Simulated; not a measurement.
**LiPt: one input, then a changed one**

The cell is the one relaxed in the Materials Project (mp-11807), not relaxed further here; entries there can be hypothetical. The listed cell was then made from it by scaling, straining or moving an atom.

First run: DFT, PBE, PAW with the program's default frozen-core files, scalar-relativistic.

Command: `dft run input.yaml --threads 1 --pin off --max-ram 2048MiB --backend cpu --events-out ev --progress --plain --runs-dir out` The run took 5.2 s on 1 thread of Intel(R) Xeon(R) 6975P-C (Granite Rapids), on a shared host, peak memory 0.49 GiB.

```yaml
crystal:
  lattice:
    - [2.7913055808, 0.0, 0.0]
    - [-1.3956527904, 2.4173415427, 0.0]
    - [0.0, 0.0, 4.2388454526]
  atoms:
    - { symbol: Li, position: [0.0, 0.0, 0.5] }
    - { symbol: Pt, position: [0.6666666667, 0.3333333333, 0.0] }
kpoints:
  mp_grid: { grid: [14, 14, 8] }
scf:
  occupations: { method: fermi_dirac, width: 0.03 }
hamiltonian:
  xc: pbe
  pseudopotentials: { kind: paw }
output:
  forces: true
  stress: true
  eigenvalues: true
  efg: { contact_densities: true }
  write_density: true
  write_potential: true
  elf: true
  volumetric_format: npy
```

Result: converged; pressure -3.39 GPa; 6 SCF iterations.

Spin polarisation is left out, and whether a magnetic state lies lower isn't shown here.

No spin–orbit coupling, which matters for the heavy atoms here.

The input is then changed:

```diff
@@ -14,4 +14,5 @@
   xc: pbe
   pseudopotentials: { kind: paw }
+  hubbard: { sites: [{ species: Pt, l: d, u_eff: 6.0 }], double_counting: fll }
 output:
   forces: true
@@ -23,3 +24,4 @@
   elf: true
   volumetric_format: npy
+accuracy: high
```

What does the second run give?

It converged; pressure -0.46 GPa; 9 SCF iterations.

The results part of its log:

```
SCF 1 converged in 9 iterations: F = -12727.049234 eV  dr2 = 5.02e-12
  greatest PAW one-centre occupation: 1.000 electrons in one spin orbital (limit 2), on the Pt atom at site 1 (counted from 0), in its partial waves of l = 0
SCF converged after 9 iterations
Free energy (F): -12727.049234 eV
Harris-Foulkes:  -12727.049234 eV  (|F-HF|=0.00e0)
Internal energy: -12727.048634 eV  (E = F + TS)
E sigma→0 (E₀):  -12727.048934 eV
Entropy (-TS):   -0.000600 eV (-0.300 meV/atom)
Fermi energy:    12.392499 eV
--- Per-component energies (eV) ---
  E_band       = -366.334102
  E_kinetic    = 665.910668
  E_local      = -2463.994031  (includes V_loc(G=0)·N_el)
  E_nonlocal   = 168.861059
  E_hartree    = 954.796732
  E_xc         = -273.607680
  E_vxc        = -318.001848  (∫ρ·V_xc dr)
  E_hubbard    = 1.511820  (on-site DFT+U / exact-exchange correction)
  E_vhub       = -25.360705  (the Hubbard potential's part of the band-sum identity)
  E_paw        = -9476.476153  (= ΣΔE_a)
  E_vpaw       = -303.342809  (= ΣTr[D̂ρ^β])
  E_aug_tail   = 0.000232  (compensation charges beyond the density's cutoff)
  E_ewald      = -2304.051281
  E_smearing   = -0.000600  (= −TS)
  E_closure    = 0.000000  (closes the sum)
  Σ components = -12727.049234   (vs F -12727.049234, Δ=0.00e0)
--- Forces (eV/Å), atoms counted from 1 ---
  atom   1  Li    -0.00000000     0.00000000     0.00000000
  atom   2  Pt     0.00000000    -0.00000000     0.00000000
  max |Σ_I F_I| component: 1.62e-17 eV/Å
--- Stress (GPa, compression-positive) ---
        2.666706      -0.000000       0.000000
        0.000000       2.666706       0.000000
        0.000000       0.000000      -6.708444
  P = ⅓ Tr σ = -0.4583 GPa (-4.583 kbar)
--- PAW observables at the nuclei: V_zz in 10²¹ V/m², potentials from the cell's mean, atoms counted from 1 ---
  atom   1  Li V_zz =    -0.271778   η = 0.0000   by run symmetry: allowed
            electrostatic potential = -176.744568 V   contact ρ = 94.682446 e/Å³
  atom   2  Pt V_zz =   +34.602656   η = 0.0000   by run symmetry: allowed
            electrostatic potential = -16118.163826 V   contact ρ = 12084428.714930 e/Å³
--- Band table (eV; the first three rows and the last of 120) ---
  k-point 0: bands = ["-83.5319", "-37.8522", "-37.6637", "-37.6637", "-33.1082", "5.3662", "7.2038", "8.6474", "8.6474", "10.3532", "10.3532", "13.7744", "20.3192", "28.9582", "28.9582"]
  k-point 1: bands = ["-83.5315", "-37.8527", "-37.6637", "-37.6637", "-33.1068", "5.3818", "7.3276", "8.6499", "8.6499", "10.3428", "10.3428", "13.2811", "20.9534", "28.9667", "28.9667"]
  k-point 2: bands = ["-83.5306", "-37.8539", "-37.6637", "-37.6637", "-33.1034", "5.4159", "7.7001", "8.6561", "8.6561", "10.3177", "10.3177", "12.2281", "22.4203", "28.9374", "28.9374"]
  k-point 119: bands = ["-83.5019", "-37.9429", "-37.8914", "-37.8029", "-33.0750", "7.2223", "7.8648", "7.9145", "8.7372", "9.6522", "15.5627", "18.4408", "18.9886", "19.2922", "21.5485"]
Occupation matrices written to <dir>
```
